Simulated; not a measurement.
Here is a calculation.

Contents of input.yaml:

```yaml
crystal:
  lattice:
    - [0.0, 2.75, 2.75]
    - [2.75, 0.0, 2.75]
    - [2.75, 2.75, 0.0]
  atoms:
    - { symbol: Ba, position: [0.0, 0.0, 0.0] }
    - { symbol: O, position: [0.5, 0.5, 0.5] }
hamiltonian:
  xc: revpbe
  pseudopotentials: { kind: paw }
kpoints:
  mp_grid: { grid: [8, 8, 8] }
scf:
  occupations: { method: fermi_dirac, width: 0.05 }
output:
  forces: true
  stress: true
  eigenvalues: true
  write_density: true
  write_potential: true
  elf: true
  volumetric_format: npy
relax:
  f_tol: 0.01
  max_steps: 40
  cell: { stress_tol: 0.05 }
```

Potentials or basis: built-in PAW.

Launch:

```sh
$ dft run input.yaml --threads 2 --pin off --max-ram 5632MiB --backend cpu --events-out ev --progress --plain --runs-dir out
```

Problem. Estimate the relaxed volume.

Solution. 22.21 Å³/atom.

Problem. Estimate the band gap on the k mesh.

Solution. 2.26 eV, direct.

Problem. What does it give for the space group after relaxing (to 0.05 Å)?

Solution. Fm-3m (No. 225).

Problem. Estimate the relaxed cell.

Solution. a = 3.975 Å, b = 3.975 Å, c = 3.975 Å, α = 60.00°, β = 60.00°, γ = 60.00°.

Final structure:
```
Ba O
1.0
     0.00000    2.81074    2.81074
     2.81074    0.00000    2.81074
     2.81074    2.81074    0.00000
Ba O
1 1
Cartesian
  0.0000 0.0000 0.0000
  2.8107 2.8107 2.8107
```

Caveat: the plane-wave basis is chosen anew once the cell has moved, so the energies of steps on either side of that aren't comparable; spin-orbit coupling is left out, which moves the levels of the heavy elements; the PAW data sets come from PBE, with cores solved anew for the run's functional, which leaves a small shift of forces and pressure. revPBE gives volumes clearly too large for solids.

Time and hardware: the revPBE cell relaxation behind this (2 atoms in its input) needed 1.9 s (wall time) on 2 threads of AMD EPYC 9R45 (Zen 5), with a peak memory of 0.38 GiB. The host was shared, so the time is rough. The program was a development build.
